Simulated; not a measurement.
Computed with an electronic-structure code, DFT PBE, scalar-relativistic, plane waves, PAW. All cells share a 420 eV cutoff and Γ-centred k meshes spaced about 0.3 Å⁻¹ or finer (0.25 for metals, 2π included). No spin polarisation. Cell and atoms relax within the symmetry of the start, first on a coarse mesh.

One candidate of a structure search for SbPd was built on the sites of a database cell of TaN (P-62m), with a guessed size:

```cif
data_structure
_symmetry_space_group_name_H-M 'P-62m'
_symmetry_Int_Tables_number 189
_cell_length_a 6.1546
_cell_length_b 6.1546
_cell_length_c 3.4480
_cell_angle_alpha 90.000
_cell_angle_beta 90.000
_cell_angle_gamma 120.000
_cell_volume 113.11
loop_
_atom_site_label
_atom_site_type_symbol
_atom_site_symmetry_multiplicity
_atom_site_Wyckoff_symbol
_atom_site_fract_x
_atom_site_fract_y
_atom_site_fract_z
_atom_site_occupancy
Sb1 Sb 2 d 0.33333 0.66667 0.50000 1
Sb2 Sb 1 a 0.00000 0.00000 0.00000 1
Pd1 Pd 3 f 0.39285 0.00000 0.00000 1
```

Problem. What does it relax into?

Solution. It goes from P-62m at 18.9 Å³/atom to P-62m at 21.9 Å³/atom. Conventional cell: a = 5.880 Å, c = 4.390 Å. Sb on a site of symmetry -6 has 6 Pd at 2.78 Å; around Sb on a site of symmetry -62m lie 3 Pd at 2.74 Å and 3 Pd at 3.14 Å; Pd is surrounded by 5 Sb at 2.74–2.78 Å, 4 Pd at 2.96 Å and 1 Sb at 3.14 Å.

```cif
data_structure
_symmetry_space_group_name_H-M 'P 1'
_symmetry_Int_Tables_number 1
_cell_length_a 5.8795
_cell_length_b 5.8795
_cell_length_c 4.3895
_cell_angle_alpha 90.000
_cell_angle_beta 90.000
_cell_angle_gamma 120.000
_cell_volume 131.41
loop_
_atom_site_label
_atom_site_type_symbol
_atom_site_fract_x
_atom_site_fract_y
_atom_site_fract_z
_atom_site_occupancy
Sb1 Sb 0.33333 0.66667 0.50000 1
Sb2 Sb 0.66667 0.33333 0.50000 1
Sb3 Sb 0.00000 0.00000 0.00000 1
Pd1 Pd 0.46592 0.00000 0.00000 1
Pd2 Pd 0.53408 0.53408 0.00000 1
Pd3 Pd 0.00000 0.46592 0.00000 1
```

Problem. How far does this end lie above the lowest SbPd cell of the search, and what is that cell?

Solution. It lies 183 meV/atom above the lowest cell, into which a cell as deposited in COD also relaxes. That cell is of the nickel arsenide type. Space group P6_3/mmc (No. 194), hexagonal, a = 4.142 Å, c = 5.689 Å. Sb is surrounded by 6 Pd at 2.78 Å; around Pd lie 6 Sb at 2.78 Å and 2 Pd at 2.84 Å. Counting Sb atoms around Pd (those within 1.25 times the shortest such distance or 1.15 times the sum of covalent radii, 1.27 where that leaves under three; a plus sign parts nearer from farther groups), the guess's end has Pd 5+1 and the lowest cell has Pd 6. The lowest cell has 21.1 Å³/atom and no gap on its mesh; the guess's end has none either.

These runs have no spin–orbit coupling, which can matter for Sb. Trial moments fell under 0.15 μB along the way in P-62m; another start might hold them. The guess's end is held by its symmetry and can be a saddle point. Forms with larger cells weren't tried and may lie lower. Some types were kept out of the candidates beforehand, so the set may lack a known form.

Wall-clock times, where recorded: PBE single point (6 atoms), 50 s; PBE cell relaxation (4 runs, 4 to 6 atoms), 2.1 to 4.9 min each. They ran on one thread of Intel Xeon at 2.5 GHz (Skylake/Cascade Lake). Launch command: `dft run input.yaml --threads 1 --pin off --max-ram 2560MiB --backend cpu --events-out ev --progress --plain --runs-dir out`. Each time covers all that its run computed. The hosts were shared, and the program was a development build.
